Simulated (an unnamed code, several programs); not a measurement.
Ti₂FeNiSb₂ (R3m) from a database structure, relaxed with PBE in the unnamed code (plane waves, PAW): it is trigonal, R3m (No. 160); conventional cell a = 4.205 Å, c = 20.363 Å, 17.32 Å³ an atom. Ti has 3 Fe at 2.57 Å and 1 Ni at 2.63 Å and 6 Sb at 2.90–2.98 Å; Ti has 1 Fe at 2.41 Å and 3 Ni at 2.59 Å and 6 Sb at 2.94–3.03 Å; Fe has 4 Ti at 2.41–2.57 Å and 4 Sb at 2.54–2.57 Å; Ni has 4 Sb at 2.57–2.59 Å and 4 Ti at 2.59–2.63 Å; Sb has 1 Fe at 2.57 Å and 3 Ni at 2.59 Å and 6 Ti at 2.98–3.03 Å; Sb has 3 Fe at 2.54 Å and 1 Ni at 2.57 Å and 6 Ti at 2.90–2.94 Å. The cell was then scaled with its shape and fractional coordinates held, which makes it stiffer than a relaxed compression. No spin polarisation and no zero-point or thermal motion.

```tsv
V (Å³/atom)	E (meV/atom)
16.281	29.85
17.321	0.00
17.840	6.21
18.360	23.66
```

Q: Pass a cubic E = c₀ + c₁u + c₂u² + c₃u³, with u = V − 17.451 Å³, through these points.

A: c₀ = 0.39, c₁ = +6.111, c₂ = 23.761, c₃ = -2.5510 (meV and Å³).

Q: Where is the minimum, and what bulk modulus follows?

A: dE/du = 0 at u = -0.126, so V₀ = 17.32 Å³. B = V₀ d²E/dV² = 17.32 × (2c₂ + 6c₃u) = 17.32 × 49.452 = 857 meV/Å³, and 1 meV/Å³ is 0.16022 GPa: 137 GPa. A third-order Birch-Murnaghan fit to all five points gives 17.32 Å³ and 136 GPa.

Q: Predict the energy and the pressure at the withheld volume, 16.801 Å³.

A: With u = -0.650: E ≈ 7.16 meV and P = −dE/dV ≈ +4.49 GPa. The run gives 7.08 meV and, from its stress, +4.47 GPa.

Cost: 5 of the runs behind this (PBE single point; inputs of 6 atoms) needed 8.6 to 11 s of wall time each (median 9.2 s), on 2 threads of Arm Neoverse V2. Launch command: `dft run input.yaml --threads 2 --pin off --max-ram 3686MiB --backend cpu --events-out ev --progress --plain --runs-dir out`. The hosts were shared, so the times are rough. The unnamed code was a development build.
